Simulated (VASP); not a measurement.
A calculation with VASP 6.6.1 of TiPd (ASE script, structure from a P1 CIF):

The input run.py:

```python
from ase.calculators.vasp import Vasp
from ase.dft.bandgap import bandgap
from ase.io import read

atoms = read('TiPd.cif')
calc = Vasp(
    directory='calc',
    xc='rpbe',
    pp='PBE',
    setups='minimal',
    prec='Accurate',
    encut=500,
    ediff=1e-07,
    ismear=0,
    sigma=0.02,
    lreal=False,
    lasph=True,
    nelm=80,
    algo='Normal',
    isif=2,
    lwave=False,
    lcharg=False,
    kpts=[8, 8, 8],
    gamma=True,
    nbands=14,
)
atoms.calc = calc

print('energy (eV):', atoms.get_potential_energy())
print('free energy (eV):', atoms.get_potential_energy(force_consistent=True))
print('forces (eV/A):')
print(atoms.get_forces())
print('stress (eV/A^3, Voigt):', atoms.get_stress())
print('Fermi level (eV):', calc.get_fermi_level())
gap, top, bottom = bandgap(calc)
print('band gap (eV):', gap, 'from (spin, k, band)', top, 'to', bottom)
```

File TiPd.cif:

```cif
data_TiPd
_cell_length_a 3.18000000
_cell_length_b 3.18000000
_cell_length_c 3.18000000
_cell_angle_alpha 90.00000000
_cell_angle_beta 90.00000000
_cell_angle_gamma 90.00000000
_space_group_name_H-M_alt 'P1'
_space_group_name_Hall 'P 1'
_space_group_IT_number 1
loop_
_space_group_symop_operation_xyz
'x,y,z'
loop_
_atom_site_label
_atom_site_type_symbol
_atom_site_symmetry_multiplicity
_atom_site_Wyckoff_symbol
_atom_site_fract_x
_atom_site_fract_y
_atom_site_fract_z
_atom_site_occupancy
Pd1 Pd 1 a 0.0000000000 0.0000000000 0.0000000000 1
Ti1 Ti 1 a 0.5000000000 0.5000000000 0.5000000000 1
```

Potentials or basis: VASP PAW PBE potentials, release 64 (Pd, Ti).

Run with:

```console
$ python run.py
```

Write the same calculation in another form: native input, structure from a POSCAR.

As run:

The input INCAR:

```
SYSTEM = TiPd
ALGO = Normal
EDIFF = 1E-7
ENCUT = 500
GGA = RP
ISIF = 2
ISMEAR = 0
LASPH = .TRUE.
LCHARG = .FALSE.
LREAL = .FALSE.
LWAVE = .FALSE.
NBANDS = 14
NELM = 60
PREC = Accurate
SIGMA = 0.02
```

File KPOINTS:

```
k-points
0
G
  8 8 8
  0 0 0
```

File POSCAR:

```
TiPd
1.0
    3.1800000000      0.0000000000      0.0000000000
    0.0000000000      3.1800000000      0.0000000000
    0.0000000000      0.0000000000      3.1800000000
Pd Ti
1 1
Cartesian
    0.0000000000      0.0000000000      0.0000000000
    1.5900000000      1.5900000000      1.5900000000
```

Potentials or basis: VASP PAW PBE potentials, release 64 (Pd, Ti).

Run with:

```console
$ cat potpaw_PBE.64/Pd/POTCAR potpaw_PBE.64/Ti/POTCAR > POTCAR
$ mpirun -np 1 vasp_std > vasp.out
```

Both were run:

|  | ASE script, structure from a P1 CIF | native input, structure from a POSCAR |
| --- | --- | --- |
| Pressure | 2.0 GPa | 2.0 GPa |
| Band gap on the k mesh | none (metal or under the smearing width) | none (metal or under the smearing width) |

Keys that steer only the numerical path or the files written may differ.

Caveat: the PAW data sets were made with another functional, which shifts forces and pressure a little.

Cost: of two timed runs behind this (RPBE single point; inputs of 2 atoms), the shorter took 18 s of wall time and the longer 24 s, on one MPI rank of AMD EPYC 7R43 (Zen 3). The hosts were shared with other jobs, which can slow a run.
